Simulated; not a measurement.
# How much do the gradients of Bi₂Pd₃S₂ depend on the method?

Cell: a computed structure from the Materials Project (it need not be an observed phase).

Space group I2_13 (No. 199); a = 8.3885 Å.

| site | Wyckoff | site symmetry | x | y | z |
| --- | --- | --- | --- | --- | --- |
| Bi | 8a | .3. | 0.9956 | 0.4956 | 0.0044 |
| Pd | 12b | 2.. | 0.0000 | 0.2500 | 0.2809 |
| S | 8a | .3. | 0.2228 | 0.7228 | 0.7772 |

One atom of each set is listed; the run and its k-mesh use a cell of 14 atoms with edges of 7.26, 7.26, 7.26 Å.

First run. Level of theory: DFT, PBE, plane waves and PAW, scalar-relativistic, 420 eV cutoff, Γ-centred 6×6×6 k-points, Fermi–Dirac smearing 0.05 eV.

```tsv
site	V_zz (10²¹ V/m²)	η
Bi	33.1	0.00
Pd	-6.60	0.12
S	-0.35	0.00
```

Second run. The same atoms and settings, except that the gradients are read without the response of the frozen cores to their surroundings (frozen_core: stored), which the first run includes.

Task: What does the second run give?

Result: 

```json
{"site": "Bi", "V_zz": "31.3", "η": "0.00", "change of V_zz": "-1.77"}
{"site": "Pd", "V_zz": "-7.04", "η": "0.09", "change of V_zz": "-0.44"}
{"site": "S", "V_zz": "-0.36", "η": "0.00", "change of V_zz": "-0.01"}
```

The largest change of V_zz is on Bi, from 33.1 to 31.3. In per cent, |V_zz| changes by -5 on Bi, +7 on Pd (all sites that start above 2).

With no gap above 0.1 eV, as in a metal, the gradients can converge slowly in k. Spin–orbit coupling is left out, which by the program's warning shifts gradients at and beside heavy atoms such as Bi by some per cent, and by up to a factor of two.
For the first run: With these PAW files V_zz is typically within 2 to 3 % of all-electron values, but misses above 10 % occur on Pd.

Cost: of two timed runs behind this (inputs of 14 atoms), the shorter took 2.5 min of wall time and the longer 2.6 min, on one thread of Arm Neoverse N1. Launch command: `dft run input.yaml --threads 1 --pin off --max-ram 2560MiB --backend cpu --events-out ev --progress --plain --runs-dir out`. The hosts were shared, and the program was a development build.
